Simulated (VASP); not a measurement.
Cu3Pd under changes of volume

One of the cells (12.812 Å³/atom); the others are scaled copies at fixed shape and fractional positions:

```
CELL_PARAMETERS angstrom
3.71444 0.00000 0.00000
0.00000 3.71444 0.00000
0.00000 0.00000 3.71444
ATOMIC_POSITIONS crystal
Pd 0.00000 0.00000 0.00000
Cu 0.50000 0.50000 0.00000
Cu 0.50000 0.00000 0.50000
Cu 0.00000 0.50000 0.50000
```

- Program: VASP 6.6.1
- Functional: PBE
- Potentials or basis: VASP PAW PBE potentials, release 64 (Pd, Cu)
- Cutoff: 520 eV
- k mesh: 7 × 7 × 7
- Occupations: fermi-dirac, width 0.05 eV
- Spin: no spin polarisation

| volume (Å³/atom) | energy over the lowest point (meV/atom) | pressure (GPa) |
| --- | --- | --- |
| 11.807 | 51.80 | 16.5 |
| 12.058 | 29.50 | 12.0 |
| 12.310 | ? | ? |
| 12.812 | 0.00 | 1.2 |
| 13.063 | 0.40 | -1.6 |
| 13.315 | 4.96 | -4.1 |

Question: What does the run at 12.310 Å³/atom give?

Answer: Energy over the lowest point 13.90 meV/atom; pressure 7.9 GPa.

Worked out: A Birch-Murnaghan fit of order 3 (a polynomial in V^(-2/3)) to the other rows has its minimum at 12.91 Å³/atom with B0 = V·E''(V) = 146 GPa and B' = 5.2. It gives 13.88 meV/atom at 12.310 Å³/atom, against the run's 13.90, and -dE/dV = 7.9 GPa, against 7.9.

Energies are extrapolated to zero smearing.

Timing: 4 timed runs behind this (PBE equation of state; inputs of 4 atoms) took 15 to 16 s of wall time each, on one MPI rank of Intel Xeon 6975P-C (Granite Rapids). Launch command: `mpirun -np 1 vasp_std > vasp.out`. The hosts were shared, so the times are rough.
